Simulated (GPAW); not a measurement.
Co4N in GPAW: convergence with k mesh

Input of the first run (k mesh 2 × 2 × 2); the others differ in this setting and in those tied to it:

Contents of run.py:

```python
from ase import Atoms
from ase.dft.bandgap import bandgap
from ase.io import write
from ase.units import GPa
from gpaw import GPAW, PW

atoms = Atoms(['Co', 'Co', 'Co', 'Co', 'N'],
              cell=[[3.7095306533, 0.0, 0.0],
                    [0.0, 3.7095306533, 0.0],
                    [0.0, 0.0, 3.7095306533]],
              scaled_positions=[[0.5, 0.5, 0.5],
                                [0.0, 0.0, 0.5],
                                [0.0, 0.5, 0.0],
                                [0.5, 0.0, 0.0],
                                [0.0, 0.0, 0.0]],
              pbc=True)
atoms.set_initial_magnetic_moments([2.0, 2.0, 2.0, 2.0, 0.0])

calc = GPAW(mode=PW(800),
            xc='LDA',
            kpts={'size': (2, 2, 2), 'gamma': True},
            occupations={'name': 'fermi-dirac', 'width': 0.05},
            nbands=41,
            convergence={'density': 1e-05, 'energy': 1e-05},
            maxiter=100,
            txt='gpaw.txt')
atoms.calc = calc
energy = atoms.get_potential_energy()
forces = atoms.get_forces()
stress = atoms.get_stress()
calc.write('gs.gpw')
write('result.traj', atoms)
print(f'Energy: {energy:.6f} eV')
print('Forces (eV/A):')
print(forces.round(4))
print('Stress (GPa):', (stress / GPa).round(3))
print('Moments:', calc.get_magnetic_moments().round(3))
print('Fermi level:', round(calc.get_fermi_level(), 4), 'eV')
print(f'Gap: {bandgap(calc)[0]:.4f} eV, direct: {bandgap(calc, direct=True)[0]:.4f} eV')
```

Potentials or basis: the program's PAW data sets (release 1.2.1) made for this functional, pw.

The run is started by

```sh
$ OMP_NUM_THREADS=1 python run.py
```

The cell comes from a database or a generator and needn't be the stable form of this composition.

Hardware: 1 thread of Arm Neoverse V1 (shared host).

Problem. The values tried are 2 × 2 × 2, 3 × 3 × 3, 4 × 4 × 4, 5 × 5 × 5, 6 × 6 × 6, 7 × 7 × 7, 8 × 8 × 8, 10 × 10 × 10, loosest first. From which on does the energy stay within 1 meV/atom of the tightest run that finished?

Solution. From 5 × 5 × 5 on.

```tsv
k mesh	energy less the tightest run, at zero smearing (meV/atom)	pressure (GPa)	largest site moment (μB)	SCF cycles	CPU time (s)	peak memory (GiB)
2 × 2 × 2	118.21	-13.04	1.89	19	30	0.19
3 × 3 × 3	18.36	-14.03	1.83	16	26	0.19
4 × 4 × 4	-1.38	-14.01	1.84	15	53	0.22
5 × 5 × 5	-0.67	-14.05	1.86	14	50	0.22
6 × 6 × 6	-0.10	-13.89	1.87	15	99	0.25
7 × 7 × 7	-0.75	-13.81	1.88	15	100	0.25
8 × 8 × 8	-0.45	-13.97	1.88	14	160	0.31
10 × 10 × 10	0.00	-13.79	1.88	15	260	0.39
```

Against the tightest run, the largest site moment stays within 0.02 μB from 6 × 6 × 6 on. Not settled before the last step: the pressure (to 0.1 GPa). Meshes of other sizes hit other points, so gaps and Fermi surfaces needn't settle smoothly. The tightest run that finished is the yardstick and may itself not be fully converged.
